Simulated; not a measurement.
HfS under pressure: fit and missing row

HfS, P-6m2, a = 3.398 Å, c = 3.452 Å. The structure is a Materials Project entry; whether it is the stable form wasn't checked. The program: PBE, PAW, 420 eV, Γ-centred 15×15×12 mesh on 2 atoms, Gaussian smearing 0.10 eV; no spin polarisation. Cell and atoms are relaxed at each pressure, and no other structure is tried, so the rows at high pressure may lie past a change of phase.

| V (Å³/atom) | P (GPa) |
| --- | --- |
| 13.532 | 59.99 |
| 14.888 | 30.00 |
| 15.863 | 15.00 |
| 16.438 | 8.05 |
| 16.928 | 3.00 |
| 17.259 | 0.00 |
| ? | -3.01 |

Problem. Take V0 = 17.259 Å³/atom, fit the third-order Birch–Murnaghan form to the other rows, and predict the missing volume.

Solution. With the Eulerian strain f = ½[(V0/V)^(2/3) − 1] and y = P/[3f(1 + 2f)^(5/2)], the form is the line y = B0 + 1.5 B0 (B0′ − 4) f. Rows (f, y): 0.08804, 151.4; 0.05177, 151.0; 0.02892, 150.2; 0.01651, 149.8; 0.00650, 149.0. Means f = 0.03835, y = 150.28; Σ(Δf)² = 0.004230, ΣΔfΔy = 0.1173; the slope is their ratio. y = 149.2 + 27.74 f GPa, so B0 = 149.2 GPa and B0′ = 4 + 2 × (27.74)/(3 × 149.2) = 4.12. P = -3.01 GPa is met at f = -0.00697 (y = 149.01), so V = V0 (1 + 2f)^(−3/2) = 17.627 Å³/atom. The run gave 17.627 Å³/atom, the same to the digits shown.

The mesh isn't the same in all rows (15×15×12, 15×15×14). Spin–orbit coupling is left out, which can shift energies with elements as heavy as these.

Timing: 7 of the runs behind this (inputs of 2 atoms) took 55 to 92 s of wall time each (median 62 s), on one thread of AMD EPYC 7571 (where recorded). Of these: PBE cell relaxation, 92 s. Launch command of the longest: `dft run input.yaml --threads 1 --pin off --max-ram 2560MiB --backend cpu --events-out ev --progress --plain --runs-dir out`. Some hosts were shared, so the times are rough. The program was a development build.
